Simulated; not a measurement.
# ZrO2 (P2_1/c): a series of runs

Aim: see how the results for ZrO2 move with the level of theory and the settings. Levels: PBE+U, revPBE+D3(BJ), PBE. Tasks: band structure, single point, equation of state.

All numbers are computed with an electronic-structure code; they aren't measurements. Logs are shortened: lines on timing, memory, paths and dates and some standing lists are left out, and cuts for length are marked.

**What was measured.**

From “The Role of Oxygen Vacancies in Phase Transition and the Optical Absorption Properties within Nanocrystalline ZrO2”, 2024, pmc:11173411, for a bulk crystal of ZrO2: band gap 5.83 eV (direct).

The runs below are set against these values where they give the same quantity.

## Step 1: The crystal as given

Symmetry: P2_1/c, No. 14, monoclinic system. Conventional cell: a = 5.149 Å, b = 5.202 Å, c = 5.323 Å, α = 90.00°, β = 99.16°, γ = 90.00°. Zr (site symmetry 1) is surrounded by 7 O at 2.05 to 2.27 Å. Around O (site symmetry 1) lie 3 Zr at 2.05 to 2.16 Å. Around O (site symmetry 1) lie 4 Zr at 2.15 to 2.27 Å.

## Step 2: Band structure, PBE+U

Contents of input.yaml:

```yaml
crystal:
  lattice:
    - [5.1487, 0.0, 0.0]
    - [0.0, 5.2023, 0.0]
    - [-0.8477618041, 0.0, 5.2551587544]
  atoms:
    - { symbol: Zr, position: [0.2762, 0.4603, 0.709] }
    - { symbol: Zr, position: [0.7238, 0.9603, 0.791] }
    - { symbol: Zr, position: [0.7238, 0.5397, 0.291] }
    - { symbol: Zr, position: [0.2762, 0.0397, 0.209] }
    - { symbol: O, position: [0.0694, 0.1685, 0.8463] }
    - { symbol: O, position: [0.9306, 0.6685, 0.6537] }
    - { symbol: O, position: [0.9306, 0.8315, 0.1537] }
    - { symbol: O, position: [0.0694, 0.3315, 0.3463] }
    - { symbol: O, position: [0.449, 0.7441, 0.9792] }
    - { symbol: O, position: [0.551, 0.2441, 0.5208] }
    - { symbol: O, position: [0.551, 0.2559, 0.0208] }
    - { symbol: O, position: [0.449, 0.7559, 0.4792] }
hamiltonian:
  xc: pbe
  pseudopotentials: { kind: paw }
  hubbard: { sites: [{ species: Zr, l: d, u_eff: 6.2 }] }
kpoints:
  mp_grid: { grid: [5, 5, 5] }
  band_path:
    path:
      - [[0.0, 0.0, 0.0], [0.0, 0.0, 0.5], [-0.433986103, 0.0, 0.5714582014], [-0.5, 0.0, 0.5], [-0.5, 0.5, 0.5], [-0.566013897, 0.5, 0.4285417986], [-0.5, 0.5, 0.0], [-0.5, 0.0, 0.0], [-0.566013897, 0.0, 0.4285417986]]
      - [[-0.433986103, 0.5, 0.5714582014], [0.0, 0.5, 0.5], [0.0, 0.5, 0.0]]
      - [[0.0, 0.0, 0.5], [0.0, 0.5, 0.5]]
    npoints: 10
scf:
  occupations: { method: fermi_dirac, width: 0.05 }
  n_extra_bands: 30
output:
  forces: true
  stress: true
  eigenvalues: true
  fatbands: true
  write_density: true
  write_potential: true
  elf: true
  volumetric_format: npy
```

Potentials or basis: built-in PAW.

On the command line:

```sh
$ dft run input.yaml --threads 2 --pin off --max-ram 5120MiB --backend cpu --events-out ev --progress --plain --runs-dir out
```

Standard output:

```text
Warning: RAYON_NUM_THREADS=2 ignored (pool sized by the plan → 2); use --threads N
Zr: projections on atomic orbitals take those of the free atom [Ar 3d10] 4s2 4p6 4d2 5s2, of charge +0.00 (hamiltonian.pseudopotentials.projection_atoms); the dataset's partial waves leave at most 4.4e-6 of an orbital's norm unspanned inside its sphere
O: projections on atomic orbitals take those of the free atom [He] 2s2 2p4, of charge +0.00 (hamiltonian.pseudopotentials.projection_atoms); the dataset's partial waves leave at most 1.9e-8 of an orbital's norm unspanned inside its sphere
scf.n_extra_bands = 30 over 48 filled bands (N_el = 96.0): the run solves 78 bands
Engine: dft, aarch64-unknown-linux-gnu
Pseudopotentials: kind: paw
Pseudopotential: Zr, paw, valence charge 12, recommended cutoff 420 eV (normal), Zr.paw
Pseudopotential: O, paw, valence charge 6, recommended cutoff 420 eV (normal), O.paw
Functional definition: PBE
  parameter kappa = 0.804
  parameter beta = 0.06672455060314922
  exchange = pbe_x(kappa = kappa, mu = beta*pi^2/3)
  correlation = pbe_c(beta = beta)
Crystal: 12 atoms, lattice volume = 140.760 Å³
Basis set: ecut = 420 eV, 2755 PW (Γ), exchange–correlation on 72×72×72 points (8 copies of the dense FFT grid, shifted against one another)
Bands: 78, of which v1, the nominal top of the filled ones, is band 48 counted from 1 (47 counted from 0)
Symmetry: 4 space group operations
Space group: P21/c (ITA 14), of the structure as read, at distance tolerance 5.2e-5 Å
k-points: 39 of 125
Non-local potential: Zr, projectors of the file, l = 0: 3, l = 1: 2, l = 2: 2, l = 3: 2
Non-local potential: O, projectors of the file, l = 0: 2, l = 1: 2, l = 2: 1
PAW form: soft (Blöchl's): semilocal exchange-correlation on the pseudo side does not see the compensation charge
PAW one-centre angular grid: Zr, 590 points (default); XC on 64 Gauss nodes
PAW one-centre angular grid: O, 110 points (default); XC on 64 Gauss nodes
Initial density: superposition of atomic densities (chi_scale 0.1, normalization cell, long waves of neutral atoms under a Hubbard term (reshape's long-wave potential 0.02 eV rms, cloud 2.41 Å wide))
Initial wavefunctions: pseudopotential atomic-orbital guess
Functional: x = pbe(κ = 0.804, μ = 0.2195149727645171), c = pbe(β = 0.06672455060314922)
SCF iter   1: F=—  HF=-21277.732002 eV  |F-HF|=—  |Δ(HF+E_count)|=         —  Δρ=8.31e-2  dr2=1.03e1  ethr=3.10e-3  ⟨swp⟩=5.2  Hψ=12063  notcnv=0  defer=308
preconditioner: auto → Resta (q_TF=auto, 2.560 Å⁻¹)  ε∞=3.0  [insulator: Δε(μ)=5.406 eV  Ē_g=21.005 eV  σ=0.050 eV  W_gap=1.00  n_scr=34 (ndim 8)  ℏωp=29.4 eV  f_vac=0.000  D(μ)=0.00/eV (n_scr^D=0)  ε∞_Penn≈3.0]
SCF iter   2: F=—  HF=-21275.949207 eV  |F-HF|=—  |Δ(HF+E_count)|=    1.78e0  Δρ=4.26e-2  dr2=1.25e0  ethr=3.10e-3  ⟨swp⟩=2.0  Hψ=4981  notcnv=0  defer=945
SCF iter   3: F=—  HF=-21276.004733 eV  |F-HF|=—  |Δ(HF+E_count)|=   5.55e-2  Δρ=1.97e-2  dr2=4.15e-1  ethr=1.30e-3  ⟨swp⟩=2.1  Hψ=2953  notcnv=0  defer=945
SCF iter   4: F=—  HF=-21276.094727 eV  |F-HF|=—  |Δ(HF+E_count)|=   9.00e-2  Δρ=3.14e-3  dr2=1.20e-2  ethr=4.32e-4  ⟨swp⟩=2.1  Hψ=3509  notcnv=0  defer=952
SCF iter   5: F=—  HF=-21276.100581 eV  |F-HF|=—  |Δ(HF+E_count)|=   5.85e-3  Δρ=2.28e-3  dr2=5.89e-3  ethr=1.25e-5  ⟨swp⟩=2.0  Hψ=3782  notcnv=0  defer=951
SCF iter   6: F=—  HF=-21276.100864 eV  |F-HF|=—  |Δ(HF+E_count)|=   2.83e-4  Δρ=3.55e-4  dr2=1.71e-4  ethr=6.13e-6  ⟨swp⟩=2.2  Hψ=3773  notcnv=0  defer=947
SCF iter   7: F=—  HF=-21276.101162 eV  |F-HF|=—  |Δ(HF+E_count)|=   2.98e-4  Δρ=9.93e-5  dr2=1.24e-5  ethr=1.78e-7  ⟨swp⟩=2.0  Hψ=3411  notcnv=0  defer=947
SCF iter   8: F=—  HF=-21276.101185 eV  |F-HF|=—  |Δ(HF+E_count)|=   2.31e-5  Δρ=1.48e-5  dr2=3.35e-7  ethr=1.30e-8  ⟨swp⟩=2.0  Hψ=3364  notcnv=0  defer=947
SCF iter   9: F=-21276.101185 eV  HF=-21276.101185 eV  |F-HF|=4.86e-9  |Δ(HF+E_count)|=   4.52e-7  Δρ=3.45e-6  dr2=1.77e-8  ethr=1.04e-10  ⟨swp⟩=16.3  Hψ=24032  notcnv=0
SCF 1 converged in 9 iterations: F = -21276.101185 eV  dr2 = 1.77e-8
NSCF: frozen V_eff on 113 k-points
SCF converged after 9 iterations
Free energy (F): -21276.101185 eV
Harris-Foulkes:  -21276.101185 eV  (|F-HF|=4.86e-9)
Internal energy: -21276.101185 eV  (E = F + TS)
E sigma→0 (E₀):  -21276.101185 eV
Fermi energy:    13.546204 eV
--- Per-component energies (eV) ---
  E_band       = -342.002660
  E_kinetic    = 2760.427557
  E_local      = -5086.435066  (includes V_loc(G=0)·N_el)
  E_nonlocal   = 680.623285
  E_hartree    = 1712.245454
  E_xc         = -1250.567515
  E_vxc        = -1534.417831  (∫ρ·V_xc dr)
  E_hubbard    = 18.805843  (on-site DFT+U / exact-exchange correction)
  E_vhub       = 13.914042  (the Hubbard potential's part of the band-sum identity)
  E_paw        = -13076.030653  (= ΣΔE_a)
  E_vpaw       = -600.628511  (= ΣTr[D̂ρ^β])
  E_aug_tail   = 0.020200  (compensation charges beyond the density's cutoff)
  E_ewald      = -7035.190292
  E_smearing   = -0.000000  (= −TS)
  E_closure    = -0.000000  (closes the sum)
  Σ components = -21276.101185   (vs F -21276.101185, Δ=0.00e0)
--- Forces (eV/Å), atoms counted from 1 ---
  atom   1  Zr    -0.16596000     0.16321080    -0.12176478
  atom   2  Zr     0.16596000     0.16321080     0.12176478
  atom   3  Zr     0.16596000    -0.16321080     0.12176478
  atom   4  Zr    -0.16596000    -0.16321080    -0.12176478
  atom   5  O      0.07316395    -0.03047436     0.05387518
  atom   6  O     -0.07316395    -0.03047436    -0.05387518
  atom   7  O     -0.07316395     0.03047436    -0.05387518
  atom   8  O      0.07316395     0.03047436     0.05387518
  atom   9  O     -0.04335620    -0.06809577     0.10247419
  atom  10  O      0.04335620    -0.06809577    -0.10247419
  atom  11  O      0.04335620     0.06809577    -0.10247419
  atom  12  O     -0.04335620     0.06809577     0.10247419
  max |Σ_I F_I| component: 3.47e-17 eV/Å
--- Stress (GPa, compression-positive) ---
       13.152704       0.000000       0.343961
        0.000000      13.396953       0.000000
        0.343961       0.000000      11.706144
  P = ⅓ Tr σ = 12.7519 GPa (127.519 kbar)
--- Band table (eV; the first three rows and the last of 39) ---
  k-point 0: bands = ["-37.6780", "-37.6104", "-37.6027", "-37.6010", "-16.1618", "-16.1099", "-16.1083", "-15.8069", "-15.7359", "-15.6867", "-15.6431", "-15.6132", "-15.5709", "-15.5479", "-15.5029", "-15.4315", "-6.6605", "-5.3575", "-5.2276", "-5.2095", "-4.6200", "-4.5944", "-4.5234", "-4.4482", "6.2215", "6.3893", "6.7014", "6.7073", "6.8107", "7.2868", "7.9204", "8.0651", "8.2596", "8.4711", "8.6026", "8.6562", "9.1626", "9.2025", "9.4032", "9.4145", "9.4883", "9.9078", "9.9949", "10.3000", "10.5591", "10.5600", "10.8493", "11.1434", "16.1271", "16.7363", "16.8090", "17.1278", "17.2100", "17.3295", "17.4642", "17.6135", "17.7656", "17.7952", "17.9527", "18.0939", "18.5281", "18.6880", "18.7414", "19.4774", "19.5918", "19.8085", "20.4221", "20.6410", "21.1050", "22.7725", "23.0526", "23.2106", "23.8269", "24.0454", "25.0851", "25.1733", "25.3257", "25.7166"]
  k-point 1: bands = ["-37.6720", "-37.6153", "-37.6045", "-37.6038", "-16.1249", "-16.0746", "-16.0587", "-15.8421", "-15.7792", "-15.6577", "-15.6405", "-15.6294", "-15.5757", "-15.5468", "-15.5111", "-15.4820", "-6.5044", "-5.3228", "-5.2767", "-5.2120", "-4.6978", "-4.5902", "-4.5628", "-4.4594", "6.3221", "6.5492", "6.7696", "6.9371", "6.9779", "7.3238", "7.7826", "8.0036", "8.2200", "8.3442", "8.5992", "8.7422", "8.9248", "9.1654", "9.2529", "9.4764", "9.6234", "9.7597", "9.8859", "10.3133", "10.4023", "10.5206", "10.7244", "10.9935", "16.2082", "16.6489", "16.7490", "17.1849", "17.3529", "17.3781", "17.6323", "17.7624", "17.8434", "17.8896", "17.9221", "18.1551", "18.6420", "18.7115", "18.7495", "19.4400", "19.5379", "19.8792", "20.2153", "20.6695", "20.9859", "21.9283", "23.2171", "23.4837", "24.1211", "24.1483", "24.8355", "25.4247", "25.6733", "25.8102"]
  k-point 2: bands = ["-37.6545", "-37.6314", "-37.6079", "-37.6077", "-16.0278", "-15.9962", "-15.9477", "-15.8924", "-15.8810", "-15.7349", "-15.6162", "-15.6065", "-15.5941", "-15.5665", "-15.5372", "-15.5298", "-6.0966", "-5.6031", "-5.2462", "-5.2020", "-4.6975", "-4.6416", "-4.5984", "-4.5207", "6.5829", "6.7832", "7.0223", "7.1918", "7.4731", "7.5748", "7.6570", "7.6629", "7.9355", "8.3283", "8.4707", "8.5252", "8.7250", "8.9725", "9.0515", "9.5148", "9.5475", "9.7807", "9.9146", "10.1220", "10.3426", "10.4267", "10.5985", "10.7223", "16.3614", "16.4986", "16.8236", "16.9818", "17.4555", "17.5051", "17.7840", "17.8018", "17.9295", "17.9847", "18.3057", "18.4139", "18.6768", "18.8258", "19.1278", "19.3969", "19.4097", "19.7425", "20.0602", "20.5577", "20.8461", "20.9851", "23.4095", "23.8041", "24.1533", "24.6077", "24.6723", "25.2056", "25.9096", "26.2655"]
  k-point 38: bands = ["-37.6335", "-37.6217", "-37.6069", "-37.6044", "-16.1067", "-16.0723", "-16.0103", "-15.9562", "-15.7785", "-15.6967", "-15.6305", "-15.5990", "-15.5569", "-15.5426", "-15.5060", "-15.4839", "-5.8889", "-5.6123", "-5.2787", "-5.2579", "-4.7974", "-4.7032", "-4.5089", "-4.4965", "6.7243", "6.9078", "7.0737", "7.1929", "7.2900", "7.3973", "7.5891", "7.6212", "8.0609", "8.3532", "8.5028", "8.7497", "8.8686", "8.9513", "9.2990", "9.4767", "9.6613", "9.8144", "9.8594", "9.9859", "10.1655", "10.2174", "10.3412", "10.5463", "16.3338", "16.4122", "16.7529", "16.9320", "17.3310", "17.3852", "17.4612", "17.5274", "17.6715", "17.8408", "18.1990", "18.3245", "18.7121", "18.8283", "19.2967", "19.7704", "19.9034", "20.1700", "20.4345", "20.7116", "21.1898", "21.6703", "22.0126", "22.3582", "23.5984", "23.8096", "24.5872", "24.9823", "26.5554", "26.7809"]
Occupation matrices written to <dir>
```

Wall time 55 s (2 threads of Arm Neoverse V1, shared host); peak memory 1.4 GiB.

What came out:

```yaml
Free_energy: -21276.1012 eV
Pressure: 12.8 GPa
Largest_force: 0.263 eV/Å
Band_gap_on_the_k_mesh: 4.81 eV, indirect (least direct gap 4.87 eV)
Band_gap_along_the_path: 4.79 eV, indirect (least direct gap 4.83 eV)
```

Forces in eV/Å, atoms in the order of the input:
```
Zr  -0.166  0.163 -0.122
Zr   0.166  0.163  0.122
Zr   0.166 -0.163  0.122
Zr  -0.166 -0.163 -0.122
O    0.073 -0.030  0.054
O   -0.073 -0.030 -0.054
O   -0.073  0.030 -0.054
O    0.073  0.030  0.054
O   -0.043 -0.068  0.102
O    0.043 -0.068 -0.102
O    0.043  0.068 -0.102
O   -0.043  0.068  0.102
```

Stress tensor (GPa, compression positive):
```
13.15  0.00  0.34
 0.00 13.40  0.00
 0.34  0.00 11.71
```

Levels at the corners of the path, in eV from the valence-band top:
```
point  band 46  band 47  band 48  band 49  band 50  band 51
    Γ    -0.58    -0.29     0.00     4.98     5.59     5.67
    Y    -0.90    -0.49    -0.49     5.29     5.29     5.74
    H    -0.75    -0.65    -0.35     4.94     5.14     5.78
    C    -1.00    -0.49    -0.49     5.03     5.03     5.82
    E    -1.06    -0.73    -0.73     5.21     5.21     5.60
   M1    -1.06    -0.71    -0.71     5.22     5.22     5.63
    A    -1.01    -0.59    -0.59     5.30     5.30     5.62
    X    -0.55    -0.44    -0.07     4.79     5.52     5.64
   H1    -0.75    -0.65    -0.35     4.94     5.14     5.78
    M    -1.06    -0.71    -0.71     5.22     5.22     5.63
    D    -0.90    -0.69    -0.69     5.45     5.45     5.65
    Z    -0.77    -0.49    -0.49     5.41     5.41     5.92
    Y    -0.90    -0.49    -0.49     5.29     5.29     5.74
    D    -0.90    -0.69    -0.69     5.45     5.45     5.65
```

Eigenvalues of the final occupation matrices:
| site | spin | trace | eigenvalues |
| --- | --- | --- | --- |
| site 1 | 1 | 0.96 | 0.13 0.14 0.19 0.25 0.26 |
| site 2 | 1 | 0.96 | 0.13 0.14 0.19 0.25 0.26 |
| site 3 | 1 | 0.96 | 0.13 0.14 0.19 0.25 0.26 |
| site 4 | 1 | 0.96 | 0.13 0.14 0.19 0.25 0.26 |

Caveat: the pressure holds a Pulay correction of +0.7 GPa for the finite cutoff.

## Step 3: Single point, revPBE+D3(BJ), 11.03 Å³/atom (volume scaled by 0.94)

Contents of input.yaml:

```yaml
crystal:
  lattice:
    - [5.0435949979, 0.0, 0.0]
    - [0.0, 5.0961008134, 0.0]
    - [-0.8304556868, 0.0, 5.1478805149]
  atoms:
    - { symbol: Zr, position: [0.2762, 0.4603, 0.709] }
    - { symbol: Zr, position: [0.7238, 0.9603, 0.791] }
    - { symbol: Zr, position: [0.7238, 0.5397, 0.291] }
    - { symbol: Zr, position: [0.2762, 0.0397, 0.209] }
    - { symbol: O, position: [0.0694, 0.1685, 0.8463] }
    - { symbol: O, position: [0.9306, 0.6685, 0.6537] }
    - { symbol: O, position: [0.9306, 0.8315, 0.1537] }
    - { symbol: O, position: [0.0694, 0.3315, 0.3463] }
    - { symbol: O, position: [0.449, 0.7441, 0.9792] }
    - { symbol: O, position: [0.551, 0.2441, 0.5208] }
    - { symbol: O, position: [0.551, 0.2559, 0.0208] }
    - { symbol: O, position: [0.449, 0.7559, 0.4792] }
hamiltonian:
  xc: revpbe
  pseudopotentials: { kind: paw }
  dispersion: d3bj
kpoints:
  mp_grid: { grid: [5, 5, 5] }
scf:
  occupations: { method: fermi_dirac, width: 0.05 }
output:
  forces: true
  stress: true
  eigenvalues: true
```

Potentials or basis: built-in PAW.

On the command line:

```sh
$ dft run input.yaml --threads 2 --pin off --max-ram 5120MiB --backend cpu --events-out ev --progress --plain --runs-dir out
```

Standard output:

```text
Warning: RAYON_NUM_THREADS=2 ignored (pool sized by the plan → 2); use --threads N
Engine: dft, aarch64-unknown-linux-gnu
Pseudopotentials: kind: paw
Pseudopotential: Zr, paw, valence charge 12, recommended cutoff 420 eV (normal), Zr.paw
Pseudopotential: O, paw, valence charge 6, recommended cutoff 420 eV (normal), O.paw
[... 68 lines left out ...]
  max |Σ_I F_I| component: 6.94e-18 eV/Å
--- Stress (GPa, compression-positive) ---
       17.778383       0.000000       0.731535
        0.000000      18.483229       0.000000
        0.731534       0.000000      16.511075
  P = ⅓ Tr σ = 17.5909 GPa (175.909 kbar)
--- Band table (eV; the first three rows and the last of 39) ---
  k-point 0: bands = ["-35.6721", "-35.5871", "-35.5760", "-35.5759", "-14.5681", "-14.4994", "-14.4809", "-14.0310", "-13.9290", "-13.8517", "-13.7741", "-13.7348", "-13.6897", "-13.6363", "-13.5946", "-13.4936", "-6.3316", "-5.3363", "-5.1461", "-4.9913", "-4.3727", "-4.1909", "-3.9076", "-3.7810", "6.2553", "6.2922", "6.7348", "6.9143", "6.9703", "7.2853", "8.2514", "8.3783", "8.6885", "8.8835", "8.9387", "8.9654", "9.6597", "9.6624", "9.6871", "9.7665", "9.8757", "10.3277", "10.4602", "10.7480", "10.9301", "11.1024", "11.3853", "11.5329", "15.8666", "16.2400", "16.5508", "16.8575", "16.9427", "17.3873", "17.4797", "17.8421", "17.8574"]
  k-point 1: bands = ["-35.6638", "-35.5943", "-35.5768", "-35.5762", "-14.5223", "-14.4515", "-14.4073", "-14.0862", "-14.0077", "-13.8077", "-13.7669", "-13.7656", "-13.6964", "-13.6365", "-13.6063", "-13.5760", "-6.1416", "-5.2810", "-5.1196", "-4.9238", "-4.4215", "-4.2977", "-4.0256", "-3.8404", "6.3921", "6.4597", "6.8423", "7.0160", "7.2030", "7.4739", "8.1051", "8.3390", "8.4771", "8.7837", "8.9084", "9.1317", "9.2455", "9.5199", "9.5799", "9.8989", "9.9864", "10.1389", "10.3939", "10.7022", "10.8860", "11.0694", "11.2511", "11.3714", "15.9257", "16.2471", "16.3498", "16.8097", "17.2014", "17.4003", "17.6827", "17.7783", "18.0535"]
  k-point 2: bands = ["-35.6422", "-35.6155", "-35.5770", "-35.5766", "-14.3913", "-14.3346", "-14.2539", "-14.1862", "-14.1487", "-13.9210", "-13.7505", "-13.7355", "-13.7267", "-13.6932", "-13.6336", "-13.6308", "-5.6608", "-5.1498", "-5.1231", "-5.0667", "-4.4393", "-4.2926", "-4.2696", "-4.0395", "6.6718", "6.9043", "7.0480", "7.2716", "7.7275", "7.7682", "7.9423", "8.0023", "8.0695", "8.7104", "8.7210", "8.8792", "9.0139", "9.3842", "9.4247", "9.8874", "9.9441", "10.1488", "10.1854", "10.7044", "10.8151", "10.9501", "11.0572", "11.1500", "16.0513", "16.2009", "16.3493", "16.5296", "17.4298", "17.4446", "17.9162", "17.9645", "18.0935"]
  k-point 38: bands = ["-35.6281", "-35.6141", "-35.5867", "-35.5821", "-14.4867", "-14.4443", "-14.3531", "-14.2655", "-14.0021", "-13.8679", "-13.7773", "-13.7296", "-13.6595", "-13.6352", "-13.5977", "-13.5706", "-5.6214", "-5.3686", "-5.1299", "-5.0529", "-4.4125", "-4.3487", "-4.0527", "-4.0103", "6.8537", "7.0100", "7.2247", "7.2903", "7.3942", "7.7093", "7.8702", "7.9072", "8.2909", "8.6991", "8.8383", "9.1398", "9.2092", "9.2853", "9.6400", "9.9027", "9.9437", "10.2726", "10.3177", "10.3684", "10.6071", "10.7113", "10.7980", "10.9031", "16.0079", "16.1516", "16.4323", "16.6914", "17.2008", "17.2521", "17.4083", "17.5491", "17.8345"]
```

Run time: 9.6 s. Hardware: 2 threads of Arm Neoverse V1, shared host; peak memory 0.54 GiB.

What came out:

- Free energy: -21330.3942 eV
- Pressure: 17.6 GPa
- Largest force: 0.457 eV/Å
- Band gap on the k mesh: 3.97 eV, indirect (least direct gap 4.00 eV)

Caveat: odd divisions of the mesh miss points on the zone boundary, where band edges often lie, so the gap on the mesh can be too wide; the pressure holds a Pulay correction of +0.7 GPa for the finite cutoff; the PAW data sets come from PBE, with cores solved anew for the run's functional, which leaves a small shift of forces and pressure.

(Part 1 of 2 ends here.)
